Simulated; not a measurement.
Input and command of a calculation (plane waves; scalar-relativistic PAW potentials unless the input names others):

```yaml
crystal:
  lattice:
    - [0.0, 2.8851918524, 2.8851918524]
    - [2.8851918524, 0.0, 2.8851918524]
    - [2.8851918524, 2.8851918524, 0.0]
  atoms:
    - { symbol: Xx, position: [0.0, 0.0, 0.0] }
    - { symbol: Se, position: [0.5, 0.5, 0.5] }
basis:
  ecutwfc: 420
kpoints:
  mp_grid: { grid: [16, 16, 16] }
hamiltonian:
  xc: pbe
scf:
  occupations: { method: gaussian, width: 0.1 }
  max_iter: 50
output:
  forces: true
  eigenvalues: true
  stress: true
```

```bash
dft run input.yaml --threads 1 --pin off --max-ram 2560MiB --backend cpu --events-out ev --progress --plain --runs-dir out
```

Problem. What is wrong with this input?

Solution. The program refuses it, because of an unknown element (crystal.atoms[0].symbol: "Y" → "Xx"). With the sound run's settings it is accepted.

Abridged log:
```
Error: YAML parse error: error: line 7 column 17: `Xx` is not an element symbol (H … Og, case-exact)
 --> <input>:7:17
  |
5 |     - [2.8851918524, 2.8851918524, 0.0]
6 |   atoms:
7 |     - { symbol: Xx, position: [0.0, 0.0, 0.0] }
  |                 ^ `Xx` is not an element symbol (H … Og, case-exact)
8 |     - { symbol: Se, position: [0.5, 0.5, 0.5] }
9 | basis:
  |
```